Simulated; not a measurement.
input.yaml

```yaml
crystal:
  lattice:
    - [0.0, 3.9245, 3.9245]
    - [3.9245, 0.0, 3.9245]
    - [3.9245, 3.9245, 0.0]
  atoms:
    - { symbol: Sr, position: [0.5, 0.5, 0.5] }
    - { symbol: Sr, position: [0.75, 0.75, 0.75] }
    - { symbol: Ir, position: [0.125, 0.125, 0.125] }
    - { symbol: Ir, position: [0.625, 0.125, 0.125] }
    - { symbol: Ir, position: [0.125, 0.125, 0.625] }
    - { symbol: Ir, position: [0.125, 0.625, 0.125] }
basis:
  ecutwfc: 420
kpoints:
  mp_grid: { grid: [4, 4, 4] }
hamiltonian:
  xc: pbesol
scf:
  occupations: { method: gaussian, width: 0.1 }
output:
  forces: true
  stress: true
  eigenvalues: true
```

Command:
```bash
dft run input.yaml --threads 1 --pin off --max-ram 2560MiB --backend cpu --events-out ev --progress --plain --runs-dir out
```

Level of theory: DFT PBEsol, scalar-relativistic, plane waves, PAW.

Abridged output (iterations and final results):

```
SCF iter   1: F=—  HF=-54181.549980 eV  |F-HF|=—  |Δ(HF+E_count)|=         —  Δρ=6.68e-3  dr2=6.91e-2  ethr=1.77e-3  ⟨swp⟩=8.1  Hψ=1766  notcnv=0  defer=1
SCF iter   2: F=—  HF=-54181.542189 eV  |F-HF|=—  |Δ(HF+E_count)|=   7.79e-3  Δρ=3.76e-3  dr2=2.52e-2  ethr=7.86e-5  ⟨swp⟩=2.0  Hψ=568  notcnv=0  defer=2
SCF iter   3: F=—  HF=-54181.537313 eV  |F-HF|=—  |Δ(HF+E_count)|=   4.88e-3  Δρ=7.54e-4  dr2=5.76e-4  ethr=2.86e-5  ⟨swp⟩=2.0  Hψ=553  notcnv=0  defer=2
SCF iter   4: F=—  HF=-54181.537269 eV  |F-HF|=—  |Δ(HF+E_count)|=   4.39e-5  Δρ=3.25e-4  dr2=3.82e-4  ethr=6.55e-7  ⟨swp⟩=2.9  Hψ=772  notcnv=0  defer=2
SCF iter   5: F=—  HF=-54181.537198 eV  |F-HF|=—  |Δ(HF+E_count)|=   7.09e-5  Δρ=1.28e-4  dr2=6.97e-5  ethr=4.34e-7  ⟨swp⟩=2.0  Hψ=458  notcnv=0  defer=2
SCF iter   6: F=—  HF=-54181.537172 eV  |F-HF|=—  |Δ(HF+E_count)|=   2.61e-5  Δρ=3.02e-5  dr2=3.07e-6  ethr=7.92e-8  ⟨swp⟩=2.0  Hψ=518  notcnv=0  defer=2
SCF iter   7: F=—  HF=-54181.537171 eV  |F-HF|=—  |Δ(HF+E_count)|=   6.71e-7  Δρ=6.87e-6  dr2=1.17e-7  ethr=3.49e-9  ⟨swp⟩=2.0  Hψ=548  notcnv=0  defer=2
SCF iter   8: F=-54181.537171 eV  HF=-54181.537171 eV  |F-HF|=2.18e-11  |Δ(HF+E_count)|=   1.42e-8  Δρ=7.29e-7  dr2=4.15e-10  ethr=1.14e-10  ⟨swp⟩=9.9  Hψ=1682  notcnv=0
SCF 1 converged in 8 iterations: F = -54181.537171 eV  dr2 = 4.15e-10
SCF converged after 8 iterations
Free energy (F): -54181.537171 eV
Harris-Foulkes:  -54181.537171 eV  (|F-HF|=2.18e-11)
Internal energy: -54181.507083 eV  (E = F + TS)
E sigma→0 (E₀):  -54181.522127 eV
Entropy (-TS):   -0.030088 eV (-5.015 meV/atom)
Fermi energy:    15.585220 eV
--- Per-component energies (eV) ---
  E_band       = -938.578098
  E_kinetic    = 2974.283627
  E_local      = -7990.206848  (includes V_loc(G=0)·N_el)
  E_nonlocal   = 715.610660
  E_hartree    = 2949.673708
  E_xc         = -1404.359340
  E_vxc        = -1515.317614  (∫ρ·V_xc dr)
  E_paw        = -41644.206935  (= ΣΔE_a)
  E_vpaw       = -1022.294611  (= ΣTr[D̂ρ^β])
  E_aug_tail   = 0.000237  (compensation charges beyond the density's cutoff)
  E_ewald      = -9783.632026
  E_core_change = 1.329834  (= ΣΔE_core)
  E_smearing   = -0.030088  (= −TS)
--- Forces (eV/Å), atoms counted from 1 ---
  atom   1  Sr     0.00000000     0.00000000     0.00000000
  atom   2  Sr     0.00000000     0.00000000     0.00000000
  atom   3  Ir     0.00000000     0.00000000     0.00000000
  atom   4  Ir     0.00000000     0.00000000     0.00000000
  atom   5  Ir     0.00000000     0.00000000     0.00000000
  atom   6  Ir     0.00000000     0.00000000     0.00000000
--- Stress (GPa, compression-positive) ---
      -11.151460       0.000000       0.000000
        0.000000     -11.151460       0.000000
        0.000000       0.000000     -11.151460
  P = ⅓ Tr σ = -11.1515 GPa (-111.515 kbar)
--- Band table (eV; the first three rows and the last of 8) ---
  k-point 0: bands = ["-75.8590", "-75.8266", "-75.8266", "-75.8266", "-33.2543", "-32.8672", "-32.8672", "-32.8672", "-32.6101", "-32.6101", "-32.5210", "-32.5210", "-32.5210", "-32.4299", "-32.4299", "-32.4299", "-18.2803", "-18.1081", "-0.6388", "-0.6388", "-0.6388", "-0.1732", "-0.1732", "-0.1732", "7.9611", "10.8183", "10.9180", "10.9180", "10.9180", "12.2098", "12.2098", "12.8401", "12.8401", "12.8401", "15.2028", "15.2028", "15.2028", "15.4098", "15.4098", "15.4098", "15.4905", "15.4905", "16.6707", "16.6707", "16.8640", "17.0292", "17.0292", "17.0292", "17.6957", "17.6957", "17.6957", "20.1331", "20.1331"]
  k-point 1: bands = ["-75.8556", "-75.8300", "-75.8266", "-75.8266", "-33.2086", "-32.8845", "-32.8545", "-32.8545", "-32.5987", "-32.5987", "-32.5527", "-32.5246", "-32.5246", "-32.4512", "-32.4512", "-32.4299", "-18.2613", "-18.1264", "-0.6584", "-0.6584", "-0.6439", "-0.1945", "-0.1479", "-0.1479", "8.5197", "11.0628", "11.2095", "11.2095", "11.3395", "12.4209", "12.4209", "12.5599", "12.9737", "12.9737", "14.3426", "14.6961", "14.6961", "14.8086", "14.8086", "14.9205", "15.3626", "15.4146", "15.4146", "15.9032", "15.9032", "17.0918", "17.6554", "17.6554", "17.6954", "18.6319", "18.6319", "19.7713", "19.7713"]
  k-point 2: bands = ["-75.8509", "-75.8347", "-75.8266", "-75.8266", "-33.1503", "-32.9136", "-32.8413", "-32.8413", "-32.5851", "-32.5774", "-32.5774", "-32.5368", "-32.5368", "-32.4745", "-32.4745", "-32.4299", "-18.2352", "-18.1518", "-0.6918", "-0.6756", "-0.6756", "-0.1649", "-0.1252", "-0.1252", "9.2512", "11.5136", "11.5136", "11.7656", "11.8123", "12.1754", "13.0477", "13.0477", "13.1773", "13.2724", "13.4238", "13.4238", "13.5335", "13.5335", "14.0997", "14.0997", "15.2850", "15.2850", "15.3165", "15.6568", "15.6568", "17.4664", "17.6951", "18.2194", "18.2194", "19.2921", "19.2921", "19.3501", "19.3501"]
  k-point 7: bands = ["-75.8428", "-75.8428", "-75.8266", "-75.8266", "-33.0379", "-33.0379", "-32.8151", "-32.8151", "-32.5945", "-32.5945", "-32.5523", "-32.5523", "-32.5012", "-32.5012", "-32.4702", "-32.4702", "-18.1933", "-18.1933", "-0.7611", "-0.7611", "-0.4103", "-0.4103", "-0.0580", "-0.0580", "10.4605", "10.4605", "12.0414", "12.0414", "12.5758", "12.5758", "12.5944", "12.5944", "13.1245", "13.1245", "13.3562", "13.3562", "13.7522", "13.7522", "14.0649", "14.0649", "14.8737", "14.8737", "14.9409", "14.9409", "15.9081", "15.9081", "17.0767", "17.0767", "19.5574", "19.5574", "19.8248", "19.8248", "21.0548"]
```

The calculation finished and met its thresholds.

The run took 3.4 s on 1 thread of Arm Neoverse V2, with other jobs on the host, peak memory 0.38 GiB.

The k mesh is coarse. Spin–orbit coupling is left out, which can shift energies with elements as heavy as these.